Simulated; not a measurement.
**FeO2 under changes of volume**

One of the cells (12.715 Å³/atom); the others are scaled copies at fixed shape and fractional positions:

```xyz
3
Lattice="1.4959 0.8636 4.9211 -1.4959 0.8636 4.9211 0.0000 -1.7273 4.9211" Properties=species:S:1:pos:R:3 pbc="T T T"
Fe    0.0000    0.0000    7.3817
O     0.0000    0.0000    3.4264
O     0.0000    0.0000   11.3371
```

The cell comes from a database or a generator and needn't be the stable form of this composition.

| Property | Result |
| --- | --- |
| Program | unnamed code |
| Functional | r2SCAN |
| Potentials or basis | all-electron LAPW, scalar-relativistic |
| Cutoff | 388 eV (chosen from the basis error) |
| Basis error allowed | 0.002 eV/atom |
| k mesh | 10 × 10 × 10 |
| Occupations | fermi-dirac, width 0.05 eV |
| Spin | collinear spin, ferromagnetic start |
| Starting moments | [3.0, 0.0, 0.0] μB |

```tsv
volume (Å³/atom)	energy over the lowest point (meV/atom)	pressure (GPa)	gap on the mesh (eV)
11.952	0.00	-16.3	0.40
12.206	27.77	-18.7	0.46
12.461	71.06	-7.9	none
12.715	?	?	?
12.969	104.42	-12.8	none
13.224	126.53	-14.9	none
13.478	151.67	-16.7	none
```

Problem. What does the run at 12.715 Å³/atom give?

Solution. Energy over the lowest point 85.79 meV/atom; pressure -10.5 GPa; gap on the mesh none.

The energies don't lie on one smooth curve, so no fit is given. The run at 12.461 Å³/atom lies farthest off, from a change of basis, grid or state.

Energies are extrapolated to zero smearing.

Caveats: a cell with one magnetic atom can't hold antiferromagnetic order, which such compounds often take; semilocal functionals often make such compounds metallic where correlation or magnetic order opens a gap, which also shifts bond lengths (some runs).

A mesh can miss the band edges.

A gap of «none» marks a metal or a gap under the smearing width.

Timing: 7 timed runs behind this (r2SCAN single point; inputs of 3 atoms) took 20 s to 10 min of wall time each (median 21 s), on 4 threads of Intel Xeon Platinum 8488C (Sapphire Rapids). Launch command: `dft run input.yaml --threads 4 --pin off --max-ram 12288MiB --backend cpu --events-out ev --progress --plain --runs-dir out`. The hosts were shared with other jobs. The program was a development build.
